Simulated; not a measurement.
**Structure relaxation of Mg₃Au**

All numbers below come from DFT PBE, scalar-relativistic, plane waves, PAW. Cutoff 420 eV, Γ-centred k mesh, Gaussian smearing, no spin polarisation in the final step.

The start is a database structure of Mg₃Au, space group P6_3/mmc (No. 194).

```
CELL_PARAMETERS angstrom
4.66385 0.00000 0.00000
-2.33193 4.03902 0.00000
0.00000 0.00000 8.47685
ATOMIC_POSITIONS crystal
Mg 0.00000 0.00000 0.25000
Mg 0.00000 0.00000 0.75000
Mg 0.33333 0.66667 0.92263
Mg 0.66667 0.33333 0.07737
Mg 0.66667 0.33333 0.42263
Mg 0.33333 0.66667 0.57737
Au 0.33333 0.66667 0.25000
Au 0.66667 0.33333 0.75000
```

Steps on the 12×12×6 mesh (8 atoms). 4 of 4 steps are shown, and the free energy counts from the last. Trial steps that were taken back and renewals of the plane-wave basis can be among the rows.

```csv
step,ΔF (meV/atom),V (Å³/atom),P (GPa),largest force component (eV/Å)
1,3.0,19.96,1.72,0.034
2,0.5,20.75,-0.61,0.006
3,0.1,20.53,-0.03,0.001
4,0.0,20.53,-0.03,0.001
```

A final relaxation ran on a 12×12×6 mesh. The relaxed crystal, P6_3/mmc (No. 194):

```
Mg Au
1.0
     4.71090    0.00000    0.00000
    -2.35545    4.07976    0.00000
     0.00000    0.00000    8.54746
Mg Au
6 2
Direct
  0.00000 0.00000 0.25000
  0.00000 0.00000 0.75000
  0.33333 0.66667 0.92331
  0.66667 0.33333 0.07669
  0.66667 0.33333 0.42331
  0.33333 0.66667 0.57669
  0.33333 0.66667 0.25000
  0.66667 0.33333 0.75000
```

For Mg₃Au, the volume per atom is 20.53 Å³, the density is 5.46 g/cm³ and the energy over the elements is -0.40 eV/atom. The gap on the 12×12×6 mesh is 0 eV (a metal).

Formation energies are uncorrected and refer to the elements' standard structures at the same level.

The final run used a 12×12×6 mesh on its 8-atom cell and 0.10 eV smearing. The k mesh leaves about 4 meV/atom of noise in metals. Spin–orbit coupling is left out.

A structure relaxed within its symmetry needn't be a true minimum.

Cost: 2 runs of about 2.2 core-minutes in all, on Arm Neoverse V2 (shared hosts).